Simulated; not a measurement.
**HfTe2 under changes of volume**

One of the cells (32.358 Å³/atom); the others are scaled copies at fixed shape and fractional positions:

```xyz
3
Lattice="3.9924 0.0000 0.0000 -1.9962 3.4575 0.0000 0.0000 0.0000 7.0324" Properties=species:S:1:pos:R:3 pbc="T T T"
Hf    0.0000    0.0000    0.0000
Te    1.9962    1.1525    5.2933
Te    0.0000    2.3050    1.7391
```

The cell is a database's computed one.

| Quantity | Value |
| --- | --- |
| Program | unnamed code |
| Functional | RPBE |
| Potentials or basis | built-in PAW |
| Cutoff | 420 eV (not typed: the program's choice for these potentials) |
| k mesh | 8 × 8 × 4 |
| Occupations | fermi-dirac, width 0.05 eV |
| Spin | no spin polarisation |

```tsv
volume (Å³/atom)	energy over the lowest point (meV/atom)	pressure (GPa)	largest force (eV/Å)
30.416	64.57	6.8	1.030
31.063	40.33	5.2	0.777
31.711	?	?	?
32.358	9.95	2.4	0.321
33.005	2.68	1.2	0.115
33.652	0.00	0.1	0.078
34.299	1.43	-0.8	0.260
```

What does the run at 31.711 Å³/atom give?

Energy over the lowest point 22.31 meV/atom; pressure 3.7 GPa; largest force 0.541 eV/Å.

Worked out: A Birch-Murnaghan fit of order 3 (a polynomial in V^(-2/3)) to the other rows has its minimum at 33.74 Å³/atom with B0 = V·E''(V) = 53 GPa and B' = 4.3 at fixed shape and positions, which overstates the stiffness. It gives 22.31 meV/atom at 31.711 Å³/atom, against the run's 22.31, and -dE/dV = 3.7 GPa, against 3.7.

Energies are extrapolated to zero smearing.

Caveats: this functional lacks dispersion, which binds the layers, so the pressure and a relaxed spacing across them are unreliable; the PAW data sets come from PBE, with cores solved anew for the run's functional, which leaves a small shift of forces and pressure; forces of over 1 eV/Å show positions far from the minimum, so gaps and moduli don't describe the material at rest (some runs).

Run times: 7 timed runs behind this (RPBE single point; inputs of 3 atoms) took 2.4 to 3.4 s of wall time each (median 2.6 s), on 2 threads of Intel Xeon at 2.8 GHz (Skylake/Cascade Lake). Launch command: `dft run input.yaml --threads 2 --pin off --max-ram 5120MiB --backend cpu --events-out ev --progress --plain --runs-dir out`. The hosts were shared, so the times are rough. The program was a development build.
